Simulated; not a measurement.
# A family in space group Cmcm

These are results of an electronic-structure code, DFT, PBE, all-electron LAPW, scalar-relativistic, not measurements.

All cells have space group Cmcm and are held fixed (conventional cell and sites). Prototypes and MP cells are computed structures that needn't be known or stable phases of these compounds. Gaps are the smallest over the k mesh and a high-symmetry path; Bader charges come from PAW runs of the same cells. Open d or f shells run without spin or U come out metallic where the real compound may not be. Semilocal functionals give too small gaps and can close them; gaps under 0.4 eV may also close off the mesh.

No spin–orbit coupling, which matters for the heavy atoms here.

BaSi: a = 4.95 Å, b = 11.79 Å, c = 4.02 Å, α = 90.00°, β = 90.00°, γ = 90.00°; Ba 4c (0.500 0.358 0.750), Si 4c (0.500 0.058 0.750); 7×7×8 mesh, smearing 0.08 eV, COD 1526652, reported
ZrSi: a = 3.76 Å, b = 9.92 Å, c = 3.75 Å, α = 90.00°, β = 90.00°, γ = 90.00°; Zr 4c (0.500 0.146 0.250), Si 4c (0.500 0.422 0.250); 9×9×9 mesh, smearing 0.08 eV, COD 1530135, reported
SrSi: a = 4.83 Å, b = 11.33 Å, c = 4.04 Å, α = 90.00°, β = 90.00°, γ = 90.00°; Sr 4c (0.000 0.360 0.250), Si 4c (0.000 0.066 0.250); 9×9×10 mesh, smearing 0.05 eV, COD 1538529, reported
CaSi: a = 4.59 Å, b = 10.79 Å, c = 3.91 Å, α = 90.00°, β = 90.00°, γ = 90.00°; Ca 4c (0.000 0.360 0.750), Si 4c (0.000 0.070 0.750); 10×10×11 mesh, smearing 0.05 eV, COD 1537395, reported

| compound | P (GPa) | gap (eV) | Bader charges (e) |
| --- | --- | --- | --- |
| BaSi | 3.0 | none | Ba +1.00, Si -1.00 |
| ZrSi | 1.8 | none | Zr +1.20, Si -1.20 |
| CaSi | -1.1 | none | Ca +1.27, Si -1.27 |

Predict the row of SrSi (no spin polarisation).

P (GPa): 0.0, gap (eV): none, Bader charges (e): Sr +1.22, Si -1.22.

Run times: 8 timed runs behind this (inputs of 4 atoms) needed 46 s to 1.9 min of wall time each (median 56 s), on one thread (processor not recorded). The program was a development build.
